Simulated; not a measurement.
# CdTe: energy along a strain

CdTe, F-43m, a = 6.410 Å (as given, not relaxed at this level: 3.2 GPa). The program: r2SCAN, PAW, 500 eV, Γ-centred 8×8×8 mesh on 2 atoms, Gaussian smearing 0.05 eV; no spin polarisation. Cell vectors (Å): 0.000 3.205 3.205; 3.205 0.000 3.205; 3.205 3.205 0.000. The cell is strained by x per cent times the pattern (0 0 0 0 0 1) in the order xx yy zz yz xz xy (engineering shears), with fractional coordinates held. y is the free energy over the start, V0 = 32.922 Å³/atom. Symmetry makes y even in x.

| x (%) | y (meV/atom) |
| --- | --- |
| -4.00 | ? |
| -2.00 | 1.98 |
| 0.00 | 0.00 |
| 0.50 | 0.12 |
| 1.00 | 0.49 |
| 1.50 | 1.11 |
| 2.50 | 3.09 |
| 3.00 | 4.45 |
| 3.50 | 6.07 |

Task: Fit y = c2 x² + c4 x⁴ to the other rows, get the stiffness along the pattern, and predict the missing energy.

Result: Least squares on the rows shown. y = 0.4932 x² + 0.0001802 x⁴. The clamped-ion stiffness p·C·p = 2 × 4.932 eV × 160.2 / 32.922 Å³ = 48 GPa, which is C66 in these axes (C44 of the cubic crystal) (second derivative at the start, which stands under stress). At x = -4.00 the fit asked for gives 7.94 meV/atom. The run gave 7.93 meV/atom, so the fit is 0.01 meV/atom too high, a small miss on the scale of the series.

The energy rises almost purely quadratically with shear. The quartic term is a minor correction even at the largest strain, so the successful prediction mainly confirms harmonic behaviour and says little about the anharmonicity itself.

The stiffness of 48 GPa lies well above the measured C44 of CdTe, and the main cause is the missing internal relaxation. With the fractional coordinates held, this shear lengthens two of the four bonds around each atom and shortens the other two, so the energy includes a large bond-stretching cost. In the real crystal the Cd and Te sublattices shift against each other along z, which relieves much of that stretching and leaves mostly bond bending. Bending is soft in CdTe because its strongly polar bonds have weak directional restoring forces. The residual compression probably matters much less, since this shear changes the volume only at second order. The value is therefore best read as the bare lattice response before sublattice relaxation, not as a prediction of the static or acoustic shear modulus.

Run times: 9 of the runs behind this (r2SCAN single point; inputs of 2 atoms) took 25 to 41 s of wall time each (median 30 s), on one thread of AMD EPYC 7R43 (Zen 3) or Intel Xeon at 2.5 GHz (Skylake/Cascade Lake). Launch command: `dft run input.yaml --threads 1 --pin off --max-ram 2560MiB --backend cpu --events-out ev --progress --plain --runs-dir out`. The hosts were shared, so the times are rough. The program was a development build.
